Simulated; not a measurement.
TiAs: the effect of functional

TiAs:

```
CELL_PARAMETERS angstrom
3.75237 0.00000 0.00000
-1.87618 3.24964 0.00000
0.00000 0.00000 6.14181
ATOMIC_POSITIONS crystal
As 0.33333 0.66667 0.25000
As 0.66667 0.33333 0.75000
Ti 0.00000 0.00000 0.00000
Ti 0.00000 0.00000 0.50000
```

The cell is a database's computed one.

The cell isn't the ideal one: volume scaled by 1.06.

Alike in all runs:

| Quantity | Value |
| --- | --- |
| Program | unnamed code |
| Task | single point |
| Potentials or basis | built-in PAW |
| k mesh | 8 × 8 × 5 |
| Occupations | fermi-dirac, width 0.05 eV |
| Spin | no spin polarisation |

| functional | cutoff | pressure (GPa) |
| --- | --- | --- |
| LDA | 420 eV (not typed: the program's choice for these potentials) | -12.2 |
| PBEsol | 420 eV (not typed: the program's choice for these potentials) | -9.4 |
| r2SCAN | 500 eV (not typed: the program's choice for these potentials) | ? |

What does the run with functional r2SCAN give?

Pressure -6.6 GPa.

Caveats: the PAW data sets come from PBE, with cores solved anew for the run's functional, which leaves a small shift of forces and pressure.

Wall time of the runs with 4 atoms in the input: LDA single point, 2.7 s; PBEsol single point, 3.7 s; r2SCAN single point, 6.6 s. They ran on 2 threads of Intel Xeon at 2.7 GHz. This isn't a like-for-like benchmark. The hosts were shared, and the program was a development build.
